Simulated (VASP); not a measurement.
# GaP (P6_3mc) in VASP: further runs, part 2 of 3

VASP 6.6.1. Earlier steps stand in the parts before.

## (3) Band structure, PBE

Contents of INCAR:

```
PREC = Accurate ; ENCUT = 500
EDIFF = 1E-7 ; ISMEAR = -1
SIGMA = 0.05 ; LREAL = False
LASPH = True ; NELM = 80
ALGO = Fast ; ISIF = 2
LWAVE = False ; LCHARG = False
GGA = PE ; NBANDS = 16
```

Contents of KPOINTS:

```
regular mesh
0
Gamma
  8 8 4
```

Contents of POSCAR:

```
GaP
1.0
    3.8417188846      0.0000000000      0.0000000000
   -1.9208594423      3.3270261483      0.0000000000
    0.0000000000      0.0000000000      6.3329327300
Ga P
2 2
Direct
    0.3333333333      0.6666666667      0.0000544900
    0.6666666667      0.3333333333      0.5000544900
    0.3333333333      0.6666666667      0.3739455100
    0.6666666667      0.3333333333      0.8739455100
```

Contents of KPOINTS_OPT:

```
path GMKGALHA,LM,KH
15
line-mode
reciprocal
 0.0000000000  0.0000000000  0.0000000000  G
 0.5000000000  0.0000000000  0.0000000000  M

 0.5000000000  0.0000000000  0.0000000000  M
 0.3333333333  0.3333333333  0.0000000000  K

 0.3333333333  0.3333333333  0.0000000000  K
 0.0000000000  0.0000000000  0.0000000000  G

 0.0000000000  0.0000000000  0.0000000000  G
 0.0000000000  0.0000000000  0.5000000000  A

 0.0000000000  0.0000000000  0.5000000000  A
 0.5000000000  0.0000000000  0.5000000000  L

 0.5000000000  0.0000000000  0.5000000000  L
 0.3333333333  0.3333333333  0.5000000000  H

 0.3333333333  0.3333333333  0.5000000000  H
 0.0000000000  0.0000000000  0.5000000000  A

 0.5000000000  0.0000000000  0.5000000000  L
 0.5000000000  0.0000000000  0.0000000000  M

 0.3333333333  0.3333333333  0.0000000000  K
 0.3333333333  0.3333333333  0.5000000000  H
```

Potentials or basis: VASP PAW PBE potentials, release 54 (Ga, P).

On the command line:

```console
> cat potpaw_PBE.54/Ga/POTCAR potpaw_PBE.54/P/POTCAR > POTCAR
> mpirun -np 1 vasp_std > vasp.out
```

OUTCAR:

```text
PREC = Accurate
   ENCUT = 500
   EDIFF = 1E-7
   ISMEAR = -1
   LREAL = False
   LASPH = True
   NELM = 80
   ISIF = 2
   GGA = PE

 ion  position               nearest neighbor table
   1  0.333  0.667  0.000-   4 2.36   4 2.36   4 2.36   3 2.37
   2  0.667  0.333  0.500-   3 2.36   3 2.36   3 2.36   4 2.37
   3  0.333  0.667  0.374-   2 2.36   2 2.36   2 2.36   1 2.37
   4  0.667  0.333  0.874-   1 2.36   1 2.36   1 2.36   2 2.37

  LATTYP: Found a hexagonal cell.
 ALAT       =     3.8417188846
 C/A-ratio  =     1.6484633364

  Lattice vectors:

 A1 = (   3.8417188846,   0.0000000000,   0.0000000000)
 A2 = (  -1.9208594423,   3.3270261483,   0.0000000000)
 A3 = (   0.0000000000,   0.0000000000,   6.3329327300)

Analysis of symmetry for initial positions (statically):
=====================================================================
 Subroutine PRICEL returns:
 Original cell was already a primitive cell.

 Routine SETGRP: Setting up the symmetry group for a
 hexagonal supercell.

 Subroutine GETGRP returns: Found 12 space group operations
 (whereof  6 operations were pure point group operations)
 out of a pool of 24 trial point group operations.

The static configuration has the point symmetry C_3v.
 The point group associated with its full space group is C_6v.

Analysis of symmetry for dynamics (positions and initial velocities):
=====================================================================
 Subroutine PRICEL returns:
 Original cell was already a primitive cell.

 Routine SETGRP: Setting up the symmetry group for a
 hexagonal supercell.

 Subroutine GETGRP returns: Found 12 space group operations
 (whereof  6 operations were pure point group operations)
 out of a pool of 24 trial point group operations.

The dynamic configuration has the point symmetry C_3v.
 The point group associated with its full space group is C_6v.

 Subroutine INISYM returns: Found 12 space group operations
 (whereof  6 operations are pure point group operations),
 and found     1 'primitive' translations

----------------------------------------------------------------------------------------

                                     Primitive cell

  volume of cell :      80.9444

  direct lattice vectors                    reciprocal lattice vectors
     3.841718885  0.000000000  0.000000000     0.260300150  0.150284361  0.000000000
    -1.920859442  3.327026148  0.000000000     0.000000000  0.300568723  0.000000000
     0.000000000  0.000000000  6.332932730     0.000000000  0.000000000  0.157904725

  length of vectors
     3.841718885  3.841718885  6.332932730     0.300568723  0.300568723  0.157904725

  position of ions in fractional coordinates (direct lattice)
     0.333333333  0.666666667  0.000054490
     0.666666667  0.333333333  0.500054490
     0.333333333  0.666666667  0.373945510
     0.666666667  0.333333333  0.873945510

  ion indices of the primitive-cell ions
   primitive index   ion index
                 1           1
                 2           2
                 3           3
                 4           4

----------------------------------------------------------------------------------------

 KPOINTS: regular mesh
[... 27 lines left out ...]
  0.250000  0.000000  0.000000      6.000000
  0.375000  0.000000  0.000000      6.000000
  0.500000  0.000000  0.000000      3.000000
  0.125000  0.125000  0.000000      6.000000
[... 16 lines left out ...]
  0.250000  0.000000  0.500000      6.000000
  0.375000  0.000000  0.500000      6.000000
 [... further k-points ...]
   k-points           NKPTS =     30   k-points in BZ     NKDIM =     30   number of bands    NBANDS=     16
   number of dos      NEDOS =    301   number of ions     NIONS =      4
   total plane-waves  NPLWV =  37632
   dimension x,y,z NGX =    28 NGY =   28 NGZ =   48
   dimension x,y,z NGXF=    56 NGYF=   56 NGZF=   96
   ions per type =               2   2
   NGX,Y,Z   is equivalent  to a cutoff of  12.12, 12.12, 12.60 a.u.
   NGXF,Y,Z  is equivalent  to a cutoff of  24.23, 24.23, 25.20 a.u.
 SYSTEM =  unknown system
   PREC   = accura    normal or accurate (medium, high low for compatibility)
   ISTART =      0    job   : 0-new  1-cont  2-samecut
   ICHARG =      2    charge: 1-file 2-atom 10-const
   ISPIN  =      1    spin polarized calculation?
   LNONCOLLINEAR =      F non collinear calculations
   LSORBIT =      F    spin-orbit coupling
   LASPH  =      T    aspherical Exc in radial PAW
   ENCUT  =  500.0 eV  36.75 Ry    6.06 a.u.   7.00  7.00 11.55*2*pi/ulx,y,z
   NELM   =     80;   NELMIN=  2; NELMDL= -5     # of ELM steps
   EDIFF  = 0.1E-06   stopping-criterion for ELM
   LREAL  =      F    real-space projection
   EDIFFG = 0.1E-05   stopping-criterion for IOM
   NSW    =      0    number of steps for IOM
   IBRION =     -1    ionic relax: 0-MD 1-quasi-New 2-CG
   NFREE  =      0    steps in history (QN), initial steepest desc. (CG)
   ISIF   =      2    stress and relaxation
   ISYM   =      2    0-nonsym 1-usesym 2-fastsym
   POTIM  = 0.5000    time-step for ionic-motion
   TEBEG  =    0.0;   TEEND  =   0.0 temperature during run
   PSTRESS=    0.0 pullay stress
   NELECT =      16.0000    total number of electrons
   NUPDOWN=      -1.0000    fix difference up-down
   EMIN   =  10.00;   EMAX   =-10.00  energy-range for DOS
   EFERMI =   0.00;   METHOD = LEGACY
   ISMEAR =    -1;   SIGMA  =   0.05  broadening in eV -4-tet -1-fermi 0-gaus
   EFERMI_NEDOS =   21; number of points for ismear=-14 and -15
   IALGO  =     68    algorithm
   IMIX   =      4    mixing-type and parameters
     AMIX     =   0.40;   BMIX     =  1.00
     AMIX_MAG =   1.60;   BMIX_MAG =  1.00
  volume/ion in A,a.u.               =      20.24       136.56
  Fermi-wavevector in a.u.,A,eV,Ry     =   0.953643  1.802124 12.373620  0.909435
  Thomas-Fermi vector in A             =   2.082317
   LORBIT       =      0    0 simple, 1 ext, 2 COOP (PROOUT), +10 PAW based schemes
   GGA     = PE    functional components
   LHFCALC =     F    Hartree Fock is set to
   AEXX    =    0.0000 exact exchange contribution
   IVDW    =     0    specifies the selected vdW correction
   LEPSILON=     F    determine dielectric tensor
   LRPA    =     F    only Hartree local field effects (RPA)
 non-spin polarized calculation
 RMM-DIIS sequential band-by-band and
  energy-cutoff  :      500.00
  volume of cell :       80.94
 maximum number of plane-waves:      2077
 NGX is ok and might be reduce to    28
   NGX = 13   NGY = 13   NGZ = 23

 number of electron      16.0000001 magnetization

 Free energy of the ion-electron system (eV)
  ---------------------------------------------------
  ext. energy  EPLUGINS =         0.00000000
  ---------------------------------------------------
  free energy    TOTEN  =       -18.13272873 eV

  energy without entropy =      -18.13272871  energy(sigma->0) =      -18.13272872

 E-fermi :   4.1482     XC(G=0):  -9.3781

 val. band max:        3.4319526381   @ k =   0.0000   0.0000   0.0000
 cond. band min:       4.8482620610   @ k =   0.0000   0.0000   0.0000
 fundamental gap:      1.4163094228
 Fermi energy:         4.1481938388

 k-point     1 :       0.0000    0.0000    0.0000
  band No.  band energies     occupation
      1      -9.1429      2.00000
      2      -7.2271      2.00000
      3      -3.2785      2.00000
      4       2.1972      2.00000
      5       2.1972      2.00000
      6       3.2495      2.00000
[... 433 lines left out ...]
      3      -2.6127      2.00000
      4      -2.6127      2.00000
      5       1.1062      2.00000
      6       1.1062      2.00000
[... 8 lines left out ...]
     15      11.6850      0.00000
     16      11.6850      0.00000

 [... further k-points ...]

------------------------ aborting loop because EDIFF is reached ----------------------------------------

  FORCE on cell =-STRESS in cart. coord.  units (eV):
  Direction    XX          YY          ZZ          XY          YZ          ZX
  --------------------------------------------------------------------------------------
  -------------------------------------------------------------------------------------
  Total        2.0115505      2.0115505      1.9692199      0.0000000      0.0000000      0.0000000
  in kB       39.8157450     39.8157450     38.9778723      0.0000000      0.0000000      0.0000000
  external PRESSURE =      39.5364541 kB  Pullay stress =       0.0000000 kB

 VOLUME and BASIS-vectors are now :
 -----------------------------------------------------------------------------
  energy-cutoff  :      500.00
  volume of cell :       80.94
      direct lattice vectors                 reciprocal lattice vectors
     3.841718885  0.000000000  0.000000000     0.260300150  0.150284361  0.000000000
    -1.920859442  3.327026148  0.000000000     0.000000000  0.300568723  0.000000000
     0.000000000  0.000000000  6.332932730     0.000000000  0.000000000  0.157904725

 POSITION                                       TOTAL-FORCE (eV/Angst)
 -----------------------------------------------------------------------------------
     -0.00000      2.21802      0.00035         0.000000     -0.000000      0.008778
      1.92086      1.10901      3.16681        -0.000000      0.000000      0.008778
     -0.00000      2.21802      2.36817        -0.000000      0.000000     -0.008778
      1.92086      1.10901      5.53464         0.000000     -0.000000     -0.008778
 -----------------------------------------------------------------------------------
    total drift:                               -0.000000     -0.000000      0.000105

  FREE ENERGIE OF THE ION-ELECTRON SYSTEM (eV)
  ---------------------------------------------------
  free  energy   TOTEN  =       -18.1327287290 eV

  energy  without entropy=      -18.1327287128  energy(sigma->0) =      -18.13272872
```

Run time: 1.8 min. Hardware: 1 thread of Intel Xeon Platinum 8488C (Sapphire Rapids), shared host; peak memory 0.22 GiB.

Results:

* Free energy: -18.1327 eV
* Pressure: 4.0 GPa
* Largest force: 0.009 eV/Å
* Band gap on the k mesh: 1.42 eV, direct
* Band gap along the path: 1.42 eV, direct

Forces in eV/Å, atoms in the order of the input:
```
Ga   0.000  0.000  0.009
Ga   0.000  0.000  0.009
P    0.000  0.000 -0.009
P    0.000  0.000 -0.009
```

Levels at the corners of the path, in eV from the valence-band top:
| point | band 6 | band 7 | band 8 | band 9 | band 10 | band 11 |
| --- | --- | --- | --- | --- | --- | --- |
| Γ | -0.18 | 0.00 | 0.00 | 1.42 | 1.91 | 3.70 |
| M | -2.73 | -2.47 | -1.20 | 1.55 | 2.92 | 3.82 |
| M | -2.73 | -2.47 | -1.20 | 1.55 | 2.92 | 3.82 |
| K | -3.12 | -3.12 | -2.87 | 2.23 | 5.03 | 5.03 |
| K | -3.12 | -3.12 | -2.87 | 2.23 | 5.03 | 5.03 |
| Γ | -0.18 | 0.00 | 0.00 | 1.42 | 1.91 | 3.70 |
| Γ | -0.18 | 0.00 | 0.00 | 1.42 | 1.91 | 3.70 |
| A | -0.70 | -0.70 | -0.70 | 2.19 | 2.19 | 4.46 |
| A | -0.70 | -0.70 | -0.70 | 2.19 | 2.19 | 4.46 |
| L | -2.17 | -2.09 | -2.09 | 1.73 | 1.73 | 3.07 |
| L | -2.17 | -2.09 | -2.09 | 1.73 | 1.73 | 3.07 |
| H | -3.95 | -1.73 | -1.73 | 2.52 | 2.52 | 4.84 |
| H | -3.95 | -1.73 | -1.73 | 2.52 | 2.52 | 4.84 |
| A | -0.70 | -0.70 | -0.70 | 2.19 | 2.19 | 4.46 |
| L | -2.17 | -2.09 | -2.09 | 1.73 | 1.73 | 3.07 |
| M | -2.73 | -2.47 | -1.20 | 1.55 | 2.92 | 3.82 |
| K | -3.12 | -3.12 | -2.87 | 2.23 | 5.03 | 5.03 |
| H | -3.95 | -1.73 | -1.73 | 2.52 | 2.52 | 4.84 |

## (4) Band structure, RPBE

POSCAR is that of step 3.

Contents of INCAR.step1:

```
PREC = Accurate
ENCUT = 520
EDIFF = 1E-6
ISMEAR = -1
SIGMA = 0.05
LREAL = F
LASPH = T
NELM = 80
ALGO = Normal
ISIF = 2
LWAVE = F
LCHARG = T
GGA = RP
```

Contents of KPOINTS.step1:

```
Automatic mesh
0
Gamma
  8 8 4
```

Contents of INCAR.step2:

```
PREC = Accurate
ENCUT = 520
EDIFF = 1E-6
ISMEAR = 0
SIGMA = 0.05
LREAL = F
LASPH = T
NELM = 80
ALGO = Normal
ISIF = 2
LWAVE = F
LCHARG = F
GGA = RP
ICHARG = 11
```

Contents of KPOINTS.step2:

```
path GMKGALHA,LM,KH
15
line-mode
reciprocal
 0.0000000000  0.0000000000  0.0000000000  G
 0.5000000000  0.0000000000  0.0000000000  M

 0.5000000000  0.0000000000  0.0000000000  M
 0.3333333333  0.3333333333  0.0000000000  K

 0.3333333333  0.3333333333  0.0000000000  K
 0.0000000000  0.0000000000  0.0000000000  G

 0.0000000000  0.0000000000  0.0000000000  G
 0.0000000000  0.0000000000  0.5000000000  A

 0.0000000000  0.0000000000  0.5000000000  A
 0.5000000000  0.0000000000  0.5000000000  L

 0.5000000000  0.0000000000  0.5000000000  L
 0.3333333333  0.3333333333  0.5000000000  H

 0.3333333333  0.3333333333  0.5000000000  H
 0.0000000000  0.0000000000  0.5000000000  A

 0.5000000000  0.0000000000  0.5000000000  L
 0.5000000000  0.0000000000  0.0000000000  M

 0.3333333333  0.3333333333  0.0000000000  K
 0.3333333333  0.3333333333  0.5000000000  H
```

Potentials or basis: VASP PAW PBE potentials, release 64 (Ga_d, P).

On the command line:

```console
> cat potpaw_PBE.64/Ga_d/POTCAR potpaw_PBE.64/P/POTCAR > POTCAR
> cp INCAR.step1 INCAR
> cp KPOINTS.step1 KPOINTS
> mpirun -np 1 vasp_std > vasp.out
> cp INCAR.step2 INCAR
> cp KPOINTS.step2 KPOINTS
> mpirun -np 1 vasp_std > vasp.out
```

Run time: 1.8 min. Hardware: 1 thread of Intel Xeon Platinum 8559C (Emerald Rapids), shared host; peak memory 0.33 GiB.

It converged, with:

```yaml
Band_gap_on_the_k_mesh: 1.46 eV, direct
Band_gap_along_the_path: 1.46 eV, direct
```

Levels at the corners of the path, in eV from the valence-band top:
```tsv
point	band 15	band 16	band 17	band 18	band 19	band 20	band 21	band 22
Γ	-1.24	-0.18	0.00	0.00	1.46	1.97	3.68	3.68
M	-4.17	-2.74	-2.44	-1.20	1.61	2.95	3.88	4.66
M	-4.17	-2.74	-2.44	-1.20	1.61	2.95	3.88	4.66
K	-4.64	-3.10	-3.10	-2.85	2.32	5.02	5.02	6.95
K	-4.64	-3.10	-3.10	-2.85	2.32	5.02	5.02	6.95
Γ	-1.24	-0.18	0.00	0.00	1.46	1.97	3.68	3.68
Γ	-1.24	-0.18	0.00	0.00	1.46	1.97	3.68	3.68
A	-0.70	-0.70	-0.70	-0.70	2.23	2.23	4.45	4.45
A	-0.70	-0.70	-0.70	-0.70	2.23	2.23	4.45	4.45
L	-2.17	-2.17	-2.10	-2.10	1.79	1.79	3.09	3.09
L	-2.17	-2.17	-2.10	-2.10	1.79	1.79	3.09	3.09
H	-3.92	-3.92	-1.74	-1.74	2.54	2.54	4.91	4.91
H	-3.92	-3.92	-1.74	-1.74	2.54	2.54	4.91	4.91
A	-0.70	-0.70	-0.70	-0.70	2.23	2.23	4.45	4.45
L	-2.17	-2.17	-2.10	-2.10	1.79	1.79	3.09	3.09
M	-4.17	-2.74	-2.44	-1.20	1.61	2.95	3.88	4.66
K	-4.64	-3.10	-3.10	-2.85	2.32	5.02	5.02	6.95
H	-3.92	-3.92	-1.74	-1.74	2.54	2.54	4.91	4.91
```

Caveat: the log is that of the step along the path at fixed density, whose energy, stress, charges and moments have no meaning; the PAW data sets were made with another functional, which shifts forces and pressure a little.

## (5) Band structure, revPBE

Contents of INCAR:

```
SYSTEM = GaP
PREC = Accurate ; ENCUT = 520
EDIFF = 1E-6 ; ISMEAR = -1
SIGMA = 0.05 ; LREAL = .False.
LASPH = .True. ; NELM = 60
ALGO = Normal ; ISIF = 2
LWAVE = .False. ; LCHARG = .False.
GGA = RE ; NBANDS = 26
```

Contents of KPOINTS:

```
Automatic mesh
0
Gamma
  8 8 4
  0 0 0
```

POSCAR is that of step 4.

Edit KPOINTS_OPT of step 3 so:

```diff
@@ -1,3 +1,3 @@
 path GMKGALHA,LM,KH
-15
+20
 line-mode
```

On the command line:

```console
> cat potpaw_PBE.64/Ga_d/POTCAR potpaw_PBE.64/P/POTCAR > POTCAR
> mpirun -np 1 vasp_std > vasp.out
```

Run time: 2.5 min. Hardware: 1 thread of Intel Xeon Platinum 8559C (Emerald Rapids), shared host; peak memory 0.23 GiB.

Results (log left out):

```yaml
Free_energy: -17.0241 eV
Pressure: 3.9 GPa
Largest_force: 0.003 eV/Å
Band_gap_on_the_k_mesh: 1.43 eV, direct
Band_gap_along_the_path: 1.43 eV, direct
```

Forces in eV/Å, atoms in the order of the input:
```
Ga   0.000  0.000  0.003
Ga   0.000  0.000  0.003
P    0.000  0.000 -0.003
P    0.000  0.000 -0.003
```

Levels at the corners of the path, in eV from the valence-band top:
```
point  band 14  band 15  band 16  band 17  band 18  band 19  band 20  band 21  band 22  band 23
    Γ    -1.24    -1.24    -0.18     0.00     0.00     1.43     1.94     3.68     3.68     4.05
    M    -5.65    -4.18    -2.74    -2.45    -1.20     1.59     2.93     3.86     4.65     5.89
    M    -5.65    -4.18    -2.74    -2.45    -1.20     1.59     2.93     3.86     4.65     5.89
    K    -6.10    -4.65    -3.11    -3.11    -2.86     2.29     5.01     5.01     6.92     6.94
    K    -6.10    -4.65    -3.11    -3.11    -2.86     2.29     5.01     5.01     6.92     6.94
    Γ    -1.24    -1.24    -0.18     0.00     0.00     1.43     1.94     3.68     3.68     4.05
    Γ    -1.24    -1.24    -0.18     0.00     0.00     1.43     1.94     3.68     3.68     4.05
    A    -3.99    -0.70    -0.70    -0.70    -0.70     2.21     2.21     4.44     4.44     4.44
    A    -3.99    -0.70    -0.70    -0.70    -0.70     2.21     2.21     4.44     4.44     4.44
    L    -6.68    -2.17    -2.17    -2.10    -2.10     1.76     1.76     3.08     3.08     6.96
    L    -6.68    -2.17    -2.17    -2.10    -2.10     1.76     1.76     3.08     3.08     6.96
    H    -6.66    -3.93    -3.93    -1.74    -1.74     2.52     2.52     4.89     4.89     6.39
    H    -6.66    -3.93    -3.93    -1.74    -1.74     2.52     2.52     4.89     4.89     6.39
    A    -3.99    -0.70    -0.70    -0.70    -0.70     2.21     2.21     4.44     4.44     4.44
    L    -6.68    -2.17    -2.17    -2.10    -2.10     1.76     1.76     3.08     3.08     6.96
    M    -5.65    -4.18    -2.74    -2.45    -1.20     1.59     2.93     3.86     4.65     5.89
    K    -6.10    -4.65    -3.11    -3.11    -2.86     2.29     5.01     5.01     6.92     6.94
    H    -6.66    -3.93    -3.93    -1.74    -1.74     2.52     2.52     4.89     4.89     6.39
```

Caveat: the PAW data sets were made with another functional, which shifts forces and pressure a little.

(Part 2 of 3 ends here.)
